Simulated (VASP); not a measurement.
# NaH2N (Fddd) in VASP: single point with PBE

Aim: the single point of NaH2N with PBE.

Everything below comes from runs of VASP 6.6.1. Logs are shortened: lines on timing, memory, paths and dates and some standing lists are left out, and cuts for length are marked.

### 1 The structure

It takes space group Fddd (No. 70, orthorhombic). The conventional cell has a = 8.150 Å, b = 9.048 Å, c = 10.571 Å, α = 90.00°, β = 90.00°, γ = 90.00°. H (site symmetry 1) has 1 N at 0.95 Å as nearest neighbours. N (site symmetry 2) is surrounded by 2 H at 0.95 Å. Na (site symmetry 2) has 4 N at 2.46 to 2.52 Å and 6 H at 2.61 to 2.76 Å as nearest neighbours.

### 2 Single point, PBE

Input file INCAR:

```
SYSTEM = NaH2N
PREC = Accurate
ENCUT = 520
EDIFF = 1E-6
ISMEAR = -1
SIGMA = 0.1
LREAL = Auto
LASPH = .True.
NELM = 100
ALGO = Fast
ISIF = 2
LWAVE = .False.
LCHARG = .False.
GGA = PE
NBANDS = 42
```

Input file KPOINTS:

```
regular mesh
0
Gamma
  5 5 5
  0 0 0
```

Input file POSCAR:

```
NaH2N
1.0
   -4.5237730000      0.0000000000      4.0748840000
    4.5237730000      0.0000000000      4.0748840000
    0.0000000000      5.2855710000      4.0748840000
H N Na
8 4 4
Direct
    0.3320000000      0.4120000000      0.8860000000
    0.2980000000      0.2180000000      0.1140000000
    0.5880000000      0.6680000000      0.1140000000
    0.7820000000      0.7020000000      0.8860000000
    0.4180000000      0.8380000000      0.6140000000
    0.4520000000      0.0320000000      0.3860000000
    0.1620000000      0.5820000000      0.3860000000
    0.9680000000      0.5480000000      0.6140000000
    0.2365000000      0.2365000000      0.0000000000
    0.7635000000      0.7635000000      0.0000000000
    0.5135000000      0.0135000000      0.5000000000
    0.9865000000      0.4865000000      0.5000000000
    0.8548000000      0.8548000000      0.2904000000
    0.1452000000      0.1452000000      0.7096000000
    0.8952000000      0.3952000000      0.2096000000
    0.6048000000      0.1048000000      0.7904000000
```

Potentials or basis: VASP PAW PBE potentials, release 64 (H, N, Na_pv).

Run with:

```console
> cat potpaw_PBE.64/H/POTCAR potpaw_PBE.64/N/POTCAR potpaw_PBE.64/Na_pv/POTCAR > POTCAR
> mpirun -np 1 vasp_std > vasp.out
```

OUTCAR:

```text
SYSTEM = NaH2N
   PREC = Accurate
   ENCUT = 520
   EDIFF = 1E-6
   ISMEAR = -1
   LREAL = Auto
   LASPH = .True.
   NELM = 100
   ISIF = 2
   GGA = PE

 ion  position               nearest neighbor table
   1  0.332  0.412  0.886-   9 0.95
   2  0.298  0.218  0.114-   9 0.95
   3  0.588  0.668  0.114-  10 0.95
   4  0.782  0.702  0.886-  10 0.95
   5  0.418  0.838  0.614-  11 0.95
   6  0.452  0.032  0.386-  11 0.95
   7  0.162  0.582  0.386-  12 0.95
   8  0.968  0.548  0.614-  12 0.95
   9  0.236  0.236  0.000-   1 0.95   2 0.95
  10  0.764  0.764  0.000-   3 0.95   4 0.95
  11  0.514  0.014  0.500-   5 0.95   6 0.95
  12  0.986  0.486  0.500-   7 0.95   8 0.95
  13  0.855  0.855  0.290-
  14  0.145  0.145  0.710-
  15  0.895  0.395  0.210-
  16  0.605  0.105  0.790-

  LATTYP: Found a face centered orthorhombic cell.
 ALAT       =     8.1497680000
 B/A-ratio  =     1.1101599457
 C/A-ratio  =     1.2971095619

  Lattice vectors:

 A1 = (   4.5237730000,   5.2855710000,   0.0000000000)
 A2 = (   0.0000000000,   5.2855710000,   4.0748840000)
 A3 = (   4.5237730000,   0.0000000000,   4.0748840000)

Analysis of symmetry for initial positions (statically):
=====================================================================
 Subroutine PRICEL returns:
 Original cell was already a primitive cell.

 Routine SETGRP: Setting up the symmetry group for a
 face centered orthorhombic supercell.

 Subroutine GETGRP returns: Found  8 space group operations
 (whereof  4 operations were pure point group operations)
 out of a pool of  8 trial point group operations.

The static configuration has the point symmetry D_2 .
 The point group associated with its full space group is D_2h.

Analysis of symmetry for dynamics (positions and initial velocities):
=====================================================================
 Subroutine PRICEL returns:
 Original cell was already a primitive cell.

 Routine SETGRP: Setting up the symmetry group for a
 face centered orthorhombic supercell.

 Subroutine GETGRP returns: Found  8 space group operations
 (whereof  4 operations were pure point group operations)
 out of a pool of  8 trial point group operations.

The dynamic configuration has the point symmetry D_2 .
 The point group associated with its full space group is D_2h.

 Subroutine INISYM returns: Found  8 space group operations
 (whereof  4 operations are pure point group operations),
 and found     1 'primitive' translations

----------------------------------------------------------------------------------------

                                     Primitive cell

  volume of cell :     194.8668

  direct lattice vectors                    reciprocal lattice vectors
    -4.523773000  0.000000000  4.074884000    -0.110527208 -0.094597159  0.122702879
     4.523773000  0.000000000  4.074884000     0.110527208 -0.094597159  0.122702879
     0.000000000  5.285571000  4.074884000     0.000000000  0.189194318  0.000000000

  length of vectors
     6.088448223  6.088448223  6.673974858     0.190317847  0.190317847  0.189194318

  position of ions in fractional coordinates (direct lattice)
     0.332000000  0.412000000  0.886000000
     0.298000000  0.218000000  0.114000000
     0.588000000  0.668000000  0.114000000
     0.782000000  0.702000000  0.886000000
     0.418000000  0.838000000  0.614000000
     0.452000000  0.032000000  0.386000000
[... 8 lines left out ...]
     0.895200000  0.395200000  0.209600000
     0.604800000  0.104800000  0.790400000

  ion indices of the primitive-cell ions
   primitive index   ion index
                 1           1
                 2           2
                 3           3
                 4           4
                 5           5
                 6           6
[... 8 lines left out ...]
                15          15
                16          16

----------------------------------------------------------------------------------------

 KPOINTS: regular mesh

Automatic generation of k-mesh.
 Grid dimensions read from file:
 generate k-points for:    5    5    5

 Generating k-lattice:

  Cartesian coordinates                     Fractional coordinates (reciprocal lattice)
    -0.022105442 -0.018919432  0.024540576     0.200000000  0.000000000 -0.000000000
     0.022105442 -0.018919432  0.024540576     0.000000000  0.200000000 -0.000000000
     0.000000000  0.037838864  0.000000000     0.000000000  0.000000000  0.200000000

  Length of vectors
     0.038063569  0.038063569  0.037838864

  Shift w.r.t. Gamma in fractional coordinates (k-lattice)
     0.000000000  0.000000000  0.000000000

 Subroutine IBZKPT returns following result:
 ===========================================

 Found     27 irreducible k-points:

 Following reciprocal coordinates:
            Coordinates               Weight
  0.000000  0.000000  0.000000      1.000000
  0.200000  0.000000  0.000000      8.000000
  0.400000  0.000000  0.000000      8.000000
  0.200000  0.200000  0.000000      4.000000
  0.400000  0.200000  0.000000      8.000000
 -0.400000  0.200000  0.000000      8.000000
[... 16 lines left out ...]
 -0.200000 -0.000000  0.400000      4.000000
 -0.400000  0.200000  0.400000      4.000000
 [... further k-points ...]
   k-points           NKPTS =     27   k-points in BZ     NKDIM =     27   number of bands    NBANDS=     42
   number of dos      NEDOS =    301   number of ions     NIONS =     16
   total plane-waves  NPLWV = 115200
   dimension x,y,z NGX =    48 NGY =   48 NGZ =   50
   dimension x,y,z NGXF=    96 NGYF=   96 NGZF=  100
   ions per type =               8   4   4
   NGX,Y,Z   is equivalent  to a cutoff of  13.11, 13.11, 12.45 a.u.
   NGXF,Y,Z  is equivalent  to a cutoff of  26.21, 26.21, 24.91 a.u.
 SYSTEM =  NaH2N
   PREC   = accura    normal or accurate (medium, high low for compatibility)
   ISTART =      0    job   : 0-new  1-cont  2-samecut
   ICHARG =      2    charge: 1-file 2-atom 10-const
   ISPIN  =      1    spin polarized calculation?
   LNONCOLLINEAR =      F non collinear calculations
   LSORBIT =      F    spin-orbit coupling
   LASPH  =      T    aspherical Exc in radial PAW
   ENCUT  =  520.0 eV  38.22 Ry    6.18 a.u.  11.32 11.32 12.41*2*pi/ulx,y,z
   NELM   =    100;   NELMIN=  2; NELMDL= -5     # of ELM steps
   EDIFF  = 0.1E-05   stopping-criterion for ELM
   LREAL  =      T    real-space projection
   EDIFFG = 0.1E-04   stopping-criterion for IOM
   NSW    =      0    number of steps for IOM
   IBRION =     -1    ionic relax: 0-MD 1-quasi-New 2-CG
   NFREE  =      0    steps in history (QN), initial steepest desc. (CG)
   ISIF   =      2    stress and relaxation
   ISYM   =      2    0-nonsym 1-usesym 2-fastsym
   POTIM  = 0.5000    time-step for ionic-motion
   TEBEG  =    0.0;   TEEND  =   0.0 temperature during run
   PSTRESS=    0.0 pullay stress
   NELECT =      56.0000    total number of electrons
   NUPDOWN=      -1.0000    fix difference up-down
   EMIN   =  10.00;   EMAX   =-10.00  energy-range for DOS
   EFERMI =   0.00;   METHOD = LEGACY
   ISMEAR =    -1;   SIGMA  =   0.10  broadening in eV -4-tet -1-fermi 0-gaus
   EFERMI_NEDOS =   21; number of points for ismear=-14 and -15
   IALGO  =     68    algorithm
   IMIX   =      4    mixing-type and parameters
     AMIX     =   0.40;   BMIX     =  1.00
     AMIX_MAG =   1.60;   BMIX_MAG =  1.00
  volume/ion in A,a.u.               =      12.18        82.19
  Fermi-wavevector in a.u.,A,eV,Ry     =   1.080334  2.041536 15.879663  1.167122
  Thomas-Fermi vector in A             =   2.216323
   LORBIT       =      0    0 simple, 1 ext, 2 COOP (PROOUT), +10 PAW based schemes
   GGA     = PE    functional components
   LHFCALC =     F    Hartree Fock is set to
   AEXX    =    0.0000 exact exchange contribution
   IVDW    =     0    specifies the selected vdW correction
   LEPSILON=     F    determine dielectric tensor
   LRPA    =     F    only Hartree local field effects (RPA)
 non-spin polarized calculation
 RMM-DIIS sequential band-by-band and
  energy-cutoff  :      520.00
  volume of cell :      194.87
 maximum number of plane-waves:      5267
 NGX is ok and might be reduce to    48
   NGX = 23   NGY = 23   NGZ = 25

 number of electron      56.0000004 magnetization

 Free energy of the ion-electron system (eV)
  ---------------------------------------------------
  ext. energy  EPLUGINS =         0.00000000
  ---------------------------------------------------
  free energy    TOTEN  =       -70.03858324 eV

  energy without entropy =      -70.03857411  energy(sigma->0) =      -70.03857867

 E-fermi :   0.4220     XC(G=0):  -7.2766

 val. band max:       -0.8019891418   @ k =   0.2000   0.2000   0.2000
 cond. band min:       1.2824704078   @ k =   0.0000   0.0000   0.0000
 fundamental gap:      2.0844595496
 Fermi energy:         0.4220207394

 k-point     1 :       0.0000    0.0000    0.0000
  band No.  band energies     occupation
      1     -22.9104      2.00000
      2     -22.9082      2.00000
      3     -22.8935      2.00000
      4     -22.8879      2.00000
      5     -22.8795      2.00000
      6     -22.8742      2.00000
[... 32 lines left out ...]
     39       8.6336      0.00000
     40       8.7733      0.00000

 k-point     2 :       0.2000    0.0000    0.0000
  band No.  band energies     occupation
      1     -22.9084      2.00000
      2     -22.9060      2.00000
      3     -22.8908      2.00000
      4     -22.8838      2.00000
      5     -22.8810      2.00000
      6     -22.8737      2.00000
[... 935 lines left out ...]
     39       8.4401      0.00000
     40       8.7962      0.00000

 k-point    24 :      -0.4000    0.2000    0.4000
  band No.  band energies     occupation
      1     -22.9001      2.00000
      2     -22.8966      2.00000
      3     -22.8934      2.00000
      4     -22.8864      2.00000
      5     -22.8723      2.00000
      6     -22.8710      2.00000
[... 32 lines left out ...]
     39       7.9984      0.00000
     40       8.8196      0.00000

 [... further k-points ...]

 [bands above 40 left out]

------------------------ aborting loop because EDIFF is reached ----------------------------------------

  FORCE on cell =-STRESS in cart. coord.  units (eV):
  Direction    XX          YY          ZZ          XY          YZ          ZX
  --------------------------------------------------------------------------------------
  -------------------------------------------------------------------------------------
  Total        5.1275618     15.0519471     11.2787453      0.0000000      0.0000000      0.0000000
  in kB       42.1583419    123.7557266     92.7328083      0.0000000      0.0000000      0.0000000
  external PRESSURE =      86.2156256 kB  Pullay stress =       0.0000000 kB

 VOLUME and BASIS-vectors are now :
 -----------------------------------------------------------------------------
  energy-cutoff  :      520.00
  volume of cell :      194.87
      direct lattice vectors                 reciprocal lattice vectors
    -4.523773000  0.000000000  4.074884000    -0.110527208 -0.094597159  0.122702879
     4.523773000  0.000000000  4.074884000     0.110527208 -0.094597159  0.122702879
     0.000000000  5.285571000  4.074884000     0.000000000  0.189194318  0.000000000

 POSITION                                       TOTAL-FORCE (eV/Angst)
 -----------------------------------------------------------------------------------
      0.36190      4.68302      6.64206         1.867851     -3.170830      2.291014
     -0.36190      0.60256      2.56718        -1.867851      3.170830      2.291014
      0.36190      0.60256      5.58259         1.867851      3.170830     -2.291014
     -0.36190      4.68302      9.65748        -1.867851     -3.170830     -2.291014
      1.89998      3.24534      7.62003        -1.867851      3.170830     -2.291014
     -1.89998      2.04023      3.54515         1.867851     -3.170830     -2.291014
[... 8 lines left out ...]
     -2.26189      1.10786      6.11233         0.000000      0.117966     -0.000000
     -2.26189      4.17772      6.11233         0.000000     -0.117966     -0.000000
 -----------------------------------------------------------------------------------
    total drift:                               -0.000000      0.000000     -0.000000

  FREE ENERGIE OF THE ION-ELECTRON SYSTEM (eV)
  ---------------------------------------------------
  free  energy   TOTEN  =       -70.0385832353 eV

  energy  without entropy=      -70.0385741126  energy(sigma->0) =      -70.03857867
```

Run time: 7.8 min. Hardware: 1 thread of Intel Xeon Platinum 8259CL at 2.50GHz (Skylake/Cascade Lake), shared host; peak memory 0.39 GiB.

Results:

```yaml
Free_energy: -70.0386 eV
Pressure: 8.6 GPa
Largest_force: 4.586 eV/Å
Band_gap_on_the_k_mesh: 2.08 eV, indirect (least direct gap 2.12 eV)
```

Forces on the atoms (eV/Å):
```
H    1.868 -3.171  2.291
H   -1.868  3.171  2.291
H    1.868  3.171 -2.291
H   -1.868 -3.171 -2.291
H   -1.868  3.171 -2.291
H    1.868 -3.171 -2.291
H   -1.868 -3.171  2.291
H    1.868  3.171  2.291
N    0.000  0.000 -4.586
N    0.000  0.000  4.586
N    0.000  0.000  4.586
N    0.000  0.000 -4.586
Na   0.000 -0.118  0.000
Na   0.000  0.118  0.000
Na   0.000  0.118  0.000
Na   0.000 -0.118  0.000
```

Stress tensor (GPa, compression positive):
```
 4.22  0.00  0.00
 0.00 12.38  0.00
 0.00  0.00  9.27
```

Caveat: an odd mesh through Γ misses points on the zone boundary, where band edges often lie; forces of over 1 eV/Å show positions far from the minimum, so gaps and moduli don't describe the material at rest.
